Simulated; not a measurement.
Wanted: the native input for a run.

```
Task                : single point
Functional          : PBE
Potentials or basis : all-electron LAPW, scalar-relativistic
Cutoff              : 349 eV (chosen from the basis error)
Basis error allowed : 0.001 eV/atom
k mesh              : 10 × 10 × 10
Occupations         : gaussian, width 0.03 eV
Spin                : no spin polarisation
```

SiC (Moissanite 3C):

```
Si C
1.0
     0.00000    2.17900    2.17900
     2.17900    0.00000    2.17900
     2.17900    2.17900    0.00000
Si C
1 1
Direct
  0.00000 0.00000 0.00000
  0.75000 0.75000 0.75000
```

One way to write it, as run:

input.yaml

```yaml
crystal:
  lattice:
    - [0.0, 2.179, 2.179]
    - [2.179, 0.0, 2.179]
    - [2.179, 2.179, 0.0]
  atoms:
    - { symbol: Si, position: [0.0, 0.0, 0.0] }
    - { symbol: C, position: [0.75, 0.75, 0.75] }
kpoints:
  mp_grid: { grid: [10, 10, 10] }
scf:
  occupations: { method: gaussian, width: 0.03 }
hamiltonian:
  xc: pbe
  pseudopotentials: { kind: all_electron, lapw: { basis_error: 0.001 } }
output:
  forces: true
  stress: true
  eigenvalues: true
```

Potentials or basis: all-electron LAPW, scalar-relativistic.

Launch:

```bash
$ dft run input.yaml --threads 1 --pin off --max-ram 3072MiB --backend cpu --events-out ev --progress --plain --runs-dir out
```

It gave:

```yaml
Pressure: 3.3 GPa
Band_gap_on_the_k_mesh: 1.36 eV, indirect (least direct gap 4.55 eV)
```

Run time: 5.4 s on 1 thread of Intel(R) Xeon(R) Platinum 8375C CPU @ 2.90GHz (Ice Lake), on a shared host, peak memory 0.29 GiB.
